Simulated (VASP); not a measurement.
ScRu3C:

```
Ru Sc C
1.0
     4.06131    0.00000    0.00000
     0.00000    4.06131    0.00000
     0.00000    0.00000    4.06131
Ru Sc C
3 1 1
Direct
  0.50000 0.50000 0.00000
  0.50000 0.00000 0.50000
  0.00000 0.50000 0.50000
  0.00000 0.00000 0.00000
  0.50000 0.50000 0.50000
```

The cell comes from a database or a generator and needn't be the stable form of this composition.

* Program: VASP 6.6.1
* Task: single point
* Functional: PBE
* Potentials or basis: VASP PAW PBE potentials, release 64 (Ru_pv, Sc_sv, C)
* Cutoff: 520 eV
* k mesh: 7 × 7 × 7
* Occupations: fermi-dirac, width 0.05 eV
* Spin: no spin polarisation

On this cell: pressure 2.6 GPa; largest force zero by symmetry; band gap on the k mesh none (metal or under the smearing width).

The same run follows on a disturbed copy (atoms moved at random, drawn with an rms of 0.05 Å):

```xyz
5
Lattice="4.0613 0.0000 0.0000 0.0000 4.0613 0.0000 0.0000 0.0000 4.0613" Properties=species:S:1:pos:R:3 pbc="T T T"
Ru    2.0309    2.0230    0.0071
Ru    2.0742    0.0445    2.0493
Ru   -0.0213    2.0439    2.0775
Sc   -0.0759    0.0184    0.0081
C     2.0521    2.0704    2.0723
```

Problem. What does the disturbed cell give?

Solution. The energy (extrapolated to zero smearing) moves by +13.7 meV/atom; pressure 3.3 GPa; largest force 0.776 eV/Å; band gap on the k mesh none (metal or under the smearing width).

Forces in eV/Å, atoms in the order of the input:
```
Ru  -0.256  0.232  0.580
Ru  -0.543 -0.374 -0.064
Ru   0.730  0.094 -0.245
Sc   0.626 -0.036  0.144
C   -0.558  0.084 -0.415
```

Stress tensor (GPa, compression positive):
```
 3.50  0.11 -0.12
 0.11  3.07  0.05
-0.12  0.05  3.25
```

Timing: of two timed runs behind this (PBE single point; inputs of 5 atoms), the shorter took 50 s of wall time and the longer 6.7 min, on one MPI rank of Intel Xeon Platinum 8488C (Sapphire Rapids). Launch command: `mpirun -np 1 vasp_std > vasp.out`. The hosts were shared with other jobs, which can slow a run.
